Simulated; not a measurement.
## How far is PAW off for CdTe?

```xyz
4
Lattice="4.5406 0.0000 0.0000 -2.2703 3.9323 0.0000 0.0000 0.0000 7.6024" Properties=species:S:1:pos:R:3 pbc="T T T"
Cd    0.0000    2.6215    0.0028
Cd    2.2703    1.3108    3.8040
Te    0.0000    2.6215    2.8481
Te    2.2703    1.3108    6.6494
```

Atoms are numbered in the order listed.

The cell is the one relaxed in the Materials Project (mp-12779), not relaxed further here; entries there can be hypothetical. The listed cell was then made from it by scaling, straining or moving an atom.

Spin–orbit coupling is left out, though it moves levels of the heavy atoms by tenths of an eV or more.

All numbers are computed: DFT, PBEsol, PAW with the program's default frozen-core files, scalar-relativistic; DFT, PBEsol, all-electron PAW with datasets made for the crystal, scalar-relativistic; DFT, PBEsol, all-electron LAPW, scalar-relativistic.

For PAW: a Γ-centred 8×8×4 k mesh, Fermi–Dirac smearing of 0.01 eV, cutoff 420 eV, no spin polarisation; the PAW files were made with PBE, and the program remakes their frozen cores for this functional. The crystal-made all-electron datasets (AE datasets) take a cutoff of 240 eV at this cell. LAPW targets a basis error of 0.5 meV/atom. The runs share mesh, smearing and spin set-up. Plane-wave (PAW) pressures include the program's estimate of the Pulay term.

Stress and pressure are positive in compression.

The change that made this cell: equal xx and yy strain of -2 %.

Spin–orbit coupling is left out, which moves gradients at and beside heavy atoms by some per cent and at worst by a factor of two.

```
                             quantity     PAW  AE datasets    LAPW
                       pressure (GPa)    0.32         0.33    0.33
                      stress xx (GPa)    0.84         0.85    0.85
                      stress zz (GPa)   -0.71        -0.70   -0.70
               force on Cd1, z (eV/Å)   0.128        0.128   0.128
               force on Te3, z (eV/Å)  -0.128       -0.128  -0.128
                        band gap (eV)   0.682        0.683   0.683
field gradient Vzz at Cd1 (10²¹ V/m²)    1.35         1.39       –
field gradient Vzz at Te3 (10²¹ V/m²)    1.88         1.88       –
```

PAW's pressure differs from the LAPW value by about 0.01 GPa or less.

Time and hardware: 3 timed runs behind this (inputs of 4 atoms) took 8.4 to 59 s of wall time each, on one thread of Intel Xeon 6975P-C (Granite Rapids). Launch command: `dft run input.yaml --threads 1 --pin off --max-ram 6144MiB --backend cpu --events-out ev --progress --plain --runs-dir out`. The hosts were shared, and the program was a development build.
